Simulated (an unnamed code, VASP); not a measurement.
**Li2O: VASP beside the unnamed code**

File INCAR:

```
ALGO = Normal
EDIFF = 1E-6
ENCUT = 520
GGA = PS
ISIF = 2
ISMEAR = 0
LASPH = T
LCHARG = F
LREAL = F
LWAVE = F
NBANDS = 13
NELM = 100
PREC = Accurate
SIGMA = 0.01
```

Contents of KPOINTS:

```
k-points
0
Gamma
  12 12 12
```

File POSCAR:

```
Li2O
1.0
    1.6384812589      0.9459775959      4.4998726808
   -1.6384812589      0.9459775959      4.4998726808
    0.0000000000     -1.8919551918      4.4998726808
Li O
2 1
Direct
    0.2618010000      0.2618010000      0.2618010000
    0.7381990000      0.7381990000      0.7381990000
    0.0000000000      0.0000000000      0.0000000000
```

Input for the unnamed code:

```yaml
crystal:
  lattice:
    - [1.6384812589, 0.9459775959, 4.4998726808]
    - [-1.6384812589, 0.9459775959, 4.4998726808]
    - [0.0, -1.8919551918, 4.4998726808]
  atoms:
    - { symbol: Li, position: [0.261801, 0.261801, 0.261801] }
    - { symbol: Li, position: [0.738199, 0.738199, 0.738199] }
    - { symbol: O, position: [0.0, 0.0, 0.0] }
basis:
  ecutwfc: 420
kpoints:
  mp_grid: { grid: [12, 12, 12] }
hamiltonian:
  xc: pbesol
scf:
  occupations: { method: gaussian, width: 0.01 }
output:
  forces: true
  stress: true
  eigenvalues: true
  populations: true
```

Alike in both runs: task single point; functional PBEsol; k mesh 12 × 12 × 12; occupations gaussian, width 0.01 eV; no spin polarisation.

```csv
,VASP,unnamed code
version,VASP 6.6.1,unnamed code
potentials or method,"VASP PAW PBE potentials, release 64 (Li_sv, O)","scalar-relativistic, plane waves, PAW"
plane-wave cutoff (eV),520,420
valence electrons in the cell,12,12
```

```csv
,VASP,unnamed code,unnamed code less VASP
gap on the k mesh at the Fermi level (eV),0.16,0.15,-0.012
least direct gap on the mesh (eV),0.16,0.15,-0.012
rms of the force components (eV/Å),0.788,0.794,+0.0065
```

Atom by atom the forces differ by 0.006 eV/Å (rms over components).

Caveats: the PAW data sets were made with another functional, which shifts forces and pressure a little (VASP).

Run times:

- unnamed code: 10 s of wall time on 1 thread (processor not recorded), started by `dft run input.yaml --threads 1 --pin off --max-ram 1331MiB --backend cpu --events-out ev --progress --plain --runs-dir out`.

Each time is that of a single run on a host shared with other jobs, which can slow it. A run may also have computed things that aren't shown. The unnamed code was a development build.
